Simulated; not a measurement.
# Zr3Cu4Si2: the cost of one run

Computed with an electronic-structure code (reference: DFT PBE, plane waves, PAW, scalar-relativistic, no spin polarisation, unless a step's input says otherwise).

## 1. Starting point

Symmetry: P-62m, No. 189, hexagonal system. Conventional cell: a = 6.396 Å, b = 6.396 Å, c = 3.995 Å, α = 90.00°, β = 90.00°, γ = 120.00°. Cu (site symmetry -62m) has 6 Cu at 2.55 Å and 3 Zr at 2.69 Å as nearest neighbours. Cu (site symmetry m2m) has 2 Si at 2.45 Å and 4 Cu at 2.55 to 2.76 Å as nearest neighbours. Si (site symmetry -6) is surrounded by 3 Cu at 2.45 Å and 6 Zr at 2.77 Å. Zr (site symmetry m2m) has 7 Cu at 2.69 to 3.08 Å and 4 Si at 2.77 Å as nearest neighbours.

Structure file:

```cif
data_structure
_symmetry_space_group_name_H-M 'P-62m'
_symmetry_Int_Tables_number 189
_cell_length_a 6.3960
_cell_length_b 6.3960
_cell_length_c 3.9950
_cell_angle_alpha 90.000
_cell_angle_beta 90.000
_cell_angle_gamma 120.000
_cell_volume 141.54
loop_
_atom_site_label
_atom_site_type_symbol
_atom_site_symmetry_multiplicity
_atom_site_Wyckoff_symbol
_atom_site_fract_x
_atom_site_fract_y
_atom_site_fract_z
_atom_site_occupancy
Cu1 Cu 1 b 0.00000 0.00000 0.50000 1
Cu2 Cu 3 f 0.00000 0.75095 0.00000 1
Si1 Si 2 c 0.66667 0.33333 0.00000 1
Zr1 Zr 3 g 0.00000 0.41995 0.50000 1
```

## 2. Reference

input.yaml reads:

```yaml
crystal:
  lattice:
    - [3.198009, 5.53911, 0.0]
    - [-3.198009, 5.53911, 0.0]
    - [0.0, 0.0, 3.995002]
  atoms:
    - { symbol: Cu, position: [0.0, 0.0, 0.5] }
    - { symbol: Cu, position: [0.249, 0.751, 0.0] }
    - { symbol: Cu, position: [0.751, 0.0, 0.0] }
    - { symbol: Cu, position: [0.0, 0.249, 0.0] }
    - { symbol: Si, position: [0.3333, 0.3334, 0.0] }
    - { symbol: Si, position: [0.6667, 0.6666, 0.0] }
    - { symbol: Zr, position: [0.58, 0.42, 0.5] }
    - { symbol: Zr, position: [0.42, 0.0, 0.5] }
    - { symbol: Zr, position: [0.0, 0.58, 0.5] }
  symmetry: { tolerance: 0.0003 }
kpoints:
  mp_grid: { grid: [3, 3, 5], shift: [0, 0, 0] }
magnetization:
  spin_polarized: false
scf:
  occupations: { method: gaussian, width: 0.1056 }
hamiltonian:
  pseudopotentials: { kind: paw }
  xc: pbe
basis:
  ecutwfc: 420
output:
  forces: true
  stress: true
  eigenvalues: true
```

On the command line:

```console
> dft run input.yaml --threads 1 --pin off --max-ram 2560MiB --backend cpu --events-out ev --progress --plain --runs-dir out
```

Q: Estimate wall time and peak memory on 1 thread of Intel Xeon 6975P-C (Granite Rapids), shared host.

About 4.4 s, with a peak of 0.44 GiB.
